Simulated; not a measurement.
Input, command and steps of a relaxation.

```yaml
crystal:
  lattice:
    - [4.8577774, 0.0161525, -0.0594412]
    - [0.01635725, 5.1547986, 0.10463607]
    - [-0.9625729203, 0.1032487635, 5.0242753475]
  atoms:
    - { symbol: Nb, position: [0.2775213277, 0.03912728, 0.189732349] }
    - { symbol: Nb, position: [0.7258191929, 0.5424116034, 0.2894847274] }
    - { symbol: Nb, position: [0.7061098592, 0.9740318697, 0.7790590221] }
    - { symbol: Nb, position: [0.2965735057, 0.4373479833, 0.7358457448] }
    - { symbol: "N", position: [0.4216286184, 0.731150765, 0.4651130786] }
    - { symbol: "N", position: [0.5485072846, 0.2908388238, 0.0351530431] }
    - { symbol: "N", position: [0.5640224761, 0.2212752235, 0.5365306137] }
    - { symbol: "N", position: [0.4315487698, 0.7623203258, 0.9683476302] }
    - { symbol: O, position: [0.0701666476, 0.3003348301, 0.3080633302] }
    - { symbol: O, position: [0.9684443097, 0.8326793562, 0.1770240759] }
    - { symbol: O, position: [0.9429002411, 0.6792201073, 0.6609941625] }
    - { symbol: O, position: [0.0467557551, 0.1892578581, 0.8546522226] }
basis:
  ecutwfc: 420
kpoints:
  mp_grid: { grid: [6, 6, 6] }
hamiltonian:
  xc: pbe
scf:
  occupations: { method: gaussian, width: 0.02 }
output:
  forces: true
  stress: true
  eigenvalues: true
relax:
  adjacent_minimum: "off"
  f_tol: 0.02
  max_steps: 40
  cell: { stress_tol: 0.1 }
```

```bash
dft run input.yaml --threads 2 --pin off --max-ram 3584MiB --backend cpu --events-out ev --progress --plain --runs-dir out
```

Theory: DFT PBE, scalar-relativistic, plane waves, PAW.

Of 11 frames 10 are shown, positions in Å and forces in eV/Å; the SCF threshold varies from step to step. Steps run on the plane waves of an earlier cell, with a Pulay correction in the pressure. The basis is chosen afresh for the last frame, the zero of the energies, and can be on the way; energy and pressure step there, also at an unchanged geometry. Here that happened at step 8 (-3 meV/atom, 0.4 GPa); the frames before carry an error of that size.

```xyz
12
Lattice="4.8578 0.0162 -0.0594 0.0164 5.1548 0.1046 -0.9626 0.1032 5.0243" Properties=species:S:1:pos:R:3:forces:R:3 pbc="T T T" step=1 free_energy_over_end_meV_per_atom=259.01 pressure_GPa=19.95
Nb    1.1661    0.2258    0.9409    4.0820   -1.6090    4.3980
Nb    3.2561    2.8376    1.4681   -1.5130    2.7500    0.3820
Nb    2.6962    5.1128    3.9742   -0.3400   -5.7330    1.0140
Nb    0.7395    2.3352    3.7252    0.3920    4.5820   -3.1920
N     1.6124    3.8238    2.3883    1.6510   -0.0160    0.6990
N     2.6354    1.5117    0.1744    1.3840   -2.3880   -0.2480
N     2.2271    1.2051    2.6853   -0.8010    2.8450   -2.6300
N     1.1767    4.0366    4.9194    1.2450   -0.4220   -0.0600
O     0.0492    1.5811    1.5751   -2.1600    2.7530    2.5120
O     4.5477    4.3262    0.9190   -3.8430   -2.0420   -1.1460
O     3.9553    3.5847    3.3360    0.0060   -0.6810    0.0970
O    -0.5924    1.0646    4.3110   -0.1040   -0.0390   -1.8270
12
Lattice="5.0347 0.0061 0.0059 0.0073 5.0353 0.0416 -0.9283 0.0381 5.1706" Properties=species:S:1:pos:R:3:forces:R:3 pbc="T T T" step=2 free_energy_over_end_meV_per_atom=53.25 pressure_GPa=1.13
Nb    1.1830    0.2072    1.1131    1.3840    0.8920    0.7210
Nb    3.2884    2.7972    1.4844    0.1440   -0.0730   -0.0350
Nb    2.8835    4.8438    4.0115    0.2460   -1.3520    1.6510
Nb    0.8621    2.3171    3.7966   -0.5780    0.5270   -1.0160
N     1.7632    3.7367    2.4843    0.4740    0.0890   -0.0860
N     2.7238    1.4085    0.1304    0.5590   -1.0040    0.9110
N     2.3621    1.1588    2.7876   -0.9540    1.6460   -1.8170
N     1.3470    3.9119    5.0799    0.2180   -0.5140   -0.3540
O    -0.0257    1.6125    1.7411    0.1910    0.2450    0.6360
O     4.6146    4.2014    0.8805   -1.0040   -0.8320   -0.4660
O     4.1428    3.3587    3.3966   -0.4800    0.6970    0.2520
O    -0.4624    0.9228    4.4026   -0.2000   -0.3210   -0.3970
12
Lattice="5.0016 0.0186 0.0097 0.0199 5.0459 -0.0090 -0.9176 -0.0131 5.1540" Properties=species:S:1:pos:R:3:forces:R:3 pbc="T T T" step=3 free_energy_over_end_meV_per_atom=17.15 pressure_GPa=0.62
Nb    1.2918    0.2610    1.1101   -0.6580   -0.2480    0.2580
Nb    3.2958    2.7670    1.4608    0.0390    0.1920   -0.3230
Nb    2.8448    4.8008    4.0570   -0.0560    0.1350   -0.5000
Nb    0.7935    2.2820    3.6647    0.1010   -0.2890    0.6810
N     1.8438    3.8343    2.4427   -0.1130    0.0710    0.0340
N     2.7329    1.2540    0.1314    0.1610    0.5740   -0.1840
N     2.2533    1.2896    2.6831    0.3150   -0.4990    0.4320
N     1.3934    3.7398    5.0169   -0.2730   -0.1300   -0.0020
O    -0.1010    1.5241    1.8844    0.2690    0.0830   -0.2350
O     4.6441    4.0637    0.7247   -0.0730    0.2200   -0.0110
O     4.1871    3.5249    3.3048   -0.1610   -0.1900   -0.1170
O    -0.5560    0.9669    4.4478    0.4490    0.0800   -0.0340
12
Lattice="5.0065 -0.0129 0.0200 -0.0132 5.0715 0.0024 -0.9088 0.0049 5.1412" Properties=species:S:1:pos:R:3:forces:R:3 pbc="T T T" step=4 free_energy_over_end_meV_per_atom=4.92 pressure_GPa=-0.65
Nb    1.2593    0.2467    1.1345    0.3440    0.0530    0.1430
Nb    3.2791    2.7853    1.4572   -0.2490   -0.1550   -0.0230
Nb    2.8207    4.8074    4.0356   -0.1960    0.0320   -0.2680
Nb    0.8108    2.2701    3.6992    0.0910    0.2740    0.1880
N     1.7885    3.8222    2.4439   -0.0350    0.0640    0.0040
N     2.7624    1.2899    0.1526   -0.0840   -0.1040   -0.0480
N     2.3016    1.2322    2.7260   -0.0120   -0.0460   -0.1600
N     1.3152    3.7737    5.0105    0.1020    0.0420    0.1280
O    -0.0066    1.6578    1.7995    0.0180   -0.2070   -0.0870
O     4.5349    4.1743    0.7861    0.1960   -0.0150    0.1230
O     4.0995    3.4207    3.3606   -0.0280    0.1040    0.0670
O    -0.4585    0.9007    4.3757   -0.1480   -0.0420   -0.0660
12
Lattice="5.0040 0.0011 0.0181 0.0017 5.0602 0.0078 -0.9101 0.0074 5.1308" Properties=species:S:1:pos:R:3:forces:R:3 pbc="T T T" step=5 free_energy_over_end_meV_per_atom=3.11 pressure_GPa=0.38
Nb    1.2694    0.2497    1.1338   -0.0840    0.0140   -0.0310
Nb    3.2803    2.7785    1.4540    0.0590    0.0090    0.0320
Nb    2.8281    4.8196    4.0230    0.0450   -0.0100    0.0360
Nb    0.8137    2.2913    3.7019   -0.0260   -0.0280   -0.0280
N     1.7944    3.8250    2.4551   -0.0340   -0.0140   -0.0100
N     2.7564    1.2911    0.1363    0.0570    0.0000    0.0150
N     2.3003    1.2450    2.7015    0.0450    0.0100    0.0220
N     1.3396    3.7781    5.0203   -0.0520    0.0070   -0.0260
O    -0.0128    1.6370    1.7895    0.0340   -0.0240    0.0170
O     4.5633    4.1667    0.8030   -0.0330   -0.0210   -0.0190
O     4.1066    3.4302    3.3669   -0.0220    0.0280   -0.0100
O    -0.4653    0.8999    4.3544    0.0100    0.0290    0.0030
12
Lattice="5.0031 0.0009 0.0124 0.0013 5.0620 0.0062 -0.9156 0.0058 5.1378" Properties=species:S:1:pos:R:3:forces:R:3 pbc="T T T" step=7 free_energy_over_end_meV_per_atom=3.01 pressure_GPa=-0.02
Nb    1.2661    0.2511    1.1330    0.0100   -0.0020   -0.0010
Nb    3.2785    2.7811    1.4519   -0.0100   -0.0020    0.0020
Nb    2.8226    4.8175    4.0234   -0.0100    0.0020    0.0010
Nb    0.8102    2.2876    3.7046    0.0100    0.0030   -0.0020
N     1.7867    3.8241    2.4516    0.0010    0.0000   -0.0030
N     2.7608    1.2905    0.1364   -0.0010   -0.0010    0.0030
N     2.3020    1.2445    2.7048    0.0000    0.0010    0.0040
N     1.3279    3.7783    5.0200    0.0010    0.0000   -0.0030
O    -0.0149    1.6303    1.7984   -0.0010    0.0030    0.0010
O     4.5613    4.1609    0.7900    0.0010    0.0030   -0.0010
O     4.1036    3.4384    3.3580    0.0010   -0.0030   -0.0010
O    -0.4726    0.9077    4.3664   -0.0010   -0.0030    0.0020
12
Lattice="5.0031 0.0009 0.0124 0.0013 5.0620 0.0062 -0.9156 0.0058 5.1378" Properties=species:S:1:pos:R:3:forces:R:3 pbc="T T T" step=8 free_energy_over_end_meV_per_atom=0.07 pressure_GPa=0.38
Nb    1.2661    0.2511    1.1330    0.0100   -0.0020   -0.0010
Nb    3.2785    2.7811    1.4519   -0.0100   -0.0020    0.0010
Nb    2.8226    4.8175    4.0234   -0.0100    0.0030    0.0010
Nb    0.8102    2.2876    3.7046    0.0100    0.0020   -0.0010
N     1.7867    3.8241    2.4516   -0.0010    0.0010   -0.0040
N     2.7608    1.2905    0.1364   -0.0020    0.0000    0.0020
N     2.3020    1.2445    2.7048    0.0010   -0.0010    0.0040
N     1.3279    3.7783    5.0200    0.0020    0.0000   -0.0020
O    -0.0149    1.6303    1.7984   -0.0030    0.0030    0.0010
O     4.5613    4.1609    0.7900    0.0020    0.0030   -0.0010
O     4.1036    3.4384    3.3580    0.0030   -0.0040   -0.0010
O    -0.4726    0.9077    4.3664   -0.0010   -0.0030    0.0010
12
Lattice="5.0098 -0.0002 0.0161 0.0002 5.0609 0.0008 -0.9131 0.0006 5.1419" Properties=species:S:1:pos:R:3:forces:R:3 pbc="T T T" step=9 free_energy_over_end_meV_per_atom=0.09 pressure_GPa=-0.11
Nb    1.2689    0.2488    1.1349    0.0000    0.0010    0.0010
Nb    3.2840    2.7790    1.4526    0.0020    0.0010   -0.0010
Nb    2.8279    4.8123    4.0238    0.0000    0.0010   -0.0010
Nb    0.8128    2.2823    3.7061   -0.0020   -0.0010    0.0010
N     1.7915    3.8204    2.4501    0.0000    0.0010   -0.0030
N     2.7619    1.2896    0.1378    0.0010    0.0010    0.0030
N     2.3054    1.2409    2.7087    0.0000   -0.0020    0.0040
N     1.3349    3.7716    5.0210   -0.0010   -0.0010   -0.0030
O    -0.0139    1.6272    1.7989    0.0000    0.0010    0.0040
O     4.5673    4.1573    0.7889   -0.0020    0.0000   -0.0040
O     4.1107    3.4342    3.3598    0.0000   -0.0010   -0.0040
O    -0.4705    0.9040    4.3698    0.0010    0.0000    0.0030
12
Lattice="5.0083 -0.0001 0.0176 0.0003 5.0588 0.0004 -0.9113 0.0002 5.1432" Properties=species:S:1:pos:R:3:forces:R:3 pbc="T T T" step=10 free_energy_over_end_meV_per_atom=0.07 pressure_GPa=0.00
Nb    1.2689    0.2485    1.1359    0.0030    0.0010    0.0000
Nb    3.2838    2.7778    1.4536   -0.0030    0.0010    0.0000
Nb    2.8284    4.8103    4.0254   -0.0030   -0.0010    0.0010
Nb    0.8135    2.2810    3.7077    0.0030    0.0000    0.0000
N     1.7914    3.8188    2.4507    0.0020   -0.0040    0.0000
N     2.7616    1.2893    0.1389   -0.0020   -0.0030    0.0000
N     2.3059    1.2400    2.7105   -0.0020    0.0040    0.0000
N     1.3357    3.7696    5.0223    0.0020    0.0030   -0.0010
O    -0.0136    1.6257    1.8004    0.0020   -0.0010    0.0010
O     4.5665    4.1549    0.7893   -0.0020    0.0000   -0.0010
O     4.1109    3.4332    3.3609   -0.0020    0.0010   -0.0010
O    -0.4692    0.9039    4.3719    0.0010    0.0000    0.0010
12
Lattice="5.0083 -0.0001 0.0176 0.0003 5.0588 0.0004 -0.9113 0.0002 5.1432" Properties=species:S:1:pos:R:3:forces:R:3 pbc="T T T" step=11 free_energy_over_end_meV_per_atom=0.00 pressure_GPa=0.00
Nb    1.2689    0.2485    1.1359    0.0030    0.0010    0.0000
Nb    3.2838    2.7778    1.4536   -0.0030    0.0010    0.0000
Nb    2.8284    4.8103    4.0254   -0.0030   -0.0010    0.0010
Nb    0.8135    2.2810    3.7077    0.0030    0.0000    0.0000
N     1.7914    3.8188    2.4507    0.0020   -0.0030    0.0000
N     2.7616    1.2893    0.1389   -0.0020   -0.0030    0.0000
N     2.3059    1.2400    2.7105   -0.0020    0.0040    0.0000
N     1.3357    3.7696    5.0223    0.0020    0.0030   -0.0010
O    -0.0136    1.6257    1.8004    0.0020   -0.0010    0.0010
O     4.5665    4.1549    0.7893   -0.0020    0.0000   -0.0010
O     4.1109    3.4332    3.3609   -0.0020    0.0010   -0.0010
O    -0.4692    0.9039    4.3719    0.0010    0.0000    0.0010
```

It took 4.7 min on 2 threads of Intel(R) Xeon(R) 6975P-C (Granite Rapids), with other jobs on the host, peak memory 0.98 GiB.